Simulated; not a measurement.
# CoPd: the effect of target pressure

CoPd:

```xyz
2
Lattice="1.3459 0.7771 4.2939 -1.3459 0.7771 4.2939 0.0000 -1.5541 4.2939" Properties=species:S:1:pos:R:3 pbc="T T T"
Pd    0.0000    0.0000    6.4409
Co    0.0000    0.0000    0.0000
```

The cell comes from a database or a generator and needn't be the stable form of this composition.

Alike in all runs:

* Program: an electronic-structure code
* Task: relaxation of cell and atoms
* Functional: PBEsol
* Potentials or basis: all-electron LAPW, scalar-relativistic
* Basis error allowed: 0.001 eV/atom
* k mesh: 11 × 11 × 11
* Occupations: fermi-dirac, width 0.05 eV
* Spin: collinear spin, ferromagnetic start
* Starting moments: [0.0, 2.0] μB

Each run relaxes the cell or the atoms first.

```csv
target pressure,relaxed volume (Å³/atom),moment (μB)
0 GPa,12.77,2.17
5 GPa,12.49,2.16
10 GPa,?,?
20 GPa,11.82,2.12
30 GPa,11.46,2.10
```

Question: What does the run with target pressure 10 GPa give?

Answer: Relaxed volume 12.24 Å³/atom; moment 2.15 μB.

Worked out: In Murnaghan's law V^(-B') rises as a straight line in P. The other rows fit best with B' = 4.4, V0 = 12.77 Å³/atom and B0 = 217 GPa, which gives 12.24 Å³/atom at 10 GPa, against the run's 12.24. A straight line through the other rows of the moment, of slope -0.0024 μB per GPa, gives 2.15 μB, against the run's 2.15.

Timing: 5 timed runs behind this (PBEsol cell relaxation; inputs of 2 atoms) took 57 to 70 s of wall time each (median 66 s), on 2 threads of AMD EPYC 9R45 (Zen 5). Launch command: `dft run input.yaml --threads 2 --pin off --max-ram 6144MiB --backend cpu --events-out ev --progress --plain --runs-dir out`. The hosts were shared, so the times are rough. The program was a development build.
